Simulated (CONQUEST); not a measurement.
SiP2 in CONQUEST: convergence with k mesh

Input of the first run (k mesh 1 × 1 × 1); the others differ in this setting and in those tied to it:

Contents of Conquest_input:

```
IO.Title SiP2
IO.Coordinates coords.dat
IO.FractionalAtomicCoords T
IO.Iprint 2
IO.Iprint_init 1
General.NumberOfSpecies 2
General.PseudopotentialType hamann
AtomMove.TypeOfRun static
AtomMove.FullStress T
Grid.GridCutoff 120
DM.SolutionMethod diagon
Diag.MPMesh T
Diag.GammaCentred T
Diag.MPMeshX 1
Diag.MPMeshY 1
Diag.MPMeshZ 1
Diag.kT 0.00183747
minE.SCTolerance 1e-6
SC.MaxIters 100
IO.AtomChargeOutput T
%block ChemicalSpeciesLabel
1 30.970 P
2 28.090 Si
%endblock
```

The input coords.dat:

```
   10.7355341140     0.0000000000     0.0000000000
    0.0000000000    10.7355341140     0.0000000000
    0.0000000000     0.0000000000    10.7355341140
12
  0.8899580000   0.1119040000   0.6093630000 1 T T T
  0.3876630000   0.8904430000   0.8879460000 1 T T T
  0.1089000000   0.3905110000   0.1089970000 1 T T T
  0.6101960000   0.6116270000   0.3974540000 1 T T T
  0.1129170000   0.8897360000   0.3905580000 1 T T T
  0.6085840000   0.1064710000   0.1084560000 1 T T T
  0.8886990000   0.6069850000   0.8903930000 1 T T T
  0.3878140000   0.3917690000   0.6090950000 1 T T T
  0.5022890000   0.5006850000   0.0023780000 2 T T T
  0.9976000000   0.4971920000   0.4977250000 2 T T T
  0.4983820000   0.9995250000   0.4984060000 2 T T T
  0.0040580000   0.9973480000   0.9994350000 2 T T T
```

Potentials or basis: PseudoDojo NC PBEsol, DZP, grid cutoff 120 Ha.

Command:

```bash
$ OMP_NUM_THREADS=1 Conquest
```

The cell isn't the ideal one: atoms moved at random.

Hardware: 1 thread of AMD EPYC 7B13 (Zen 3), with other jobs on the host.

| k mesh | energy less the tightest run, at zero smearing (meV/atom) | pressure (GPa) | largest force (eV/Å) | gap on the mesh (eV) | SCF cycles | CPU time (s) | peak memory (GiB) |
| --- | --- | --- | --- | --- | --- | --- | --- |
| 1 × 1 × 1 | -380.93 | -7.69 | 2.810 | 1.327 | 8 | 69 | 1.6 |
| 2 × 2 × 2 | -27.70 | 2.97 | 0.453 | 0.000 | 8 | 74 | 1.6 |
| 3 × 3 × 3 | 2.44 | 2.98 | 0.430 | 0.000 | 8 | 79 | 1.6 |
| 4 × 4 × 4 | -2.36 | 3.06 | 0.524 | 0.000 | 8 | 110 | 1.6 |
| 5 × 5 × 5 | -2.71 | 3.04 | 0.508 | 0.000 | 8 | 120 | 1.6 |
| 6 × 6 × 6 | 0.78 | 3.08 | 0.508 | 0.000 | 8 | 180 | 1.6 |
| 7 × 7 × 7 | 0.00 | 3.07 | 0.523 | 0.000 | 8 | 200 | 1.6 |

Against the tightest run, the energy stays within 1 meV/atom from 6 × 6 × 6 on; the pressure stays within 0.1 GPa from 3 × 3 × 3 on; the gap on the mesh stays within 0.01 eV from 2 × 2 × 2 on. Not settled before the last step: the largest force (to 0.005 eV/Å). Meshes of other sizes hit other points, so gaps and Fermi surfaces needn't settle smoothly. The tightest run that finished is the yardstick and may itself not be fully converged.

Caveat, for the tightest run too: the basis of atomic orbitals isn't converged, which shifts pressures, moduli and gaps.
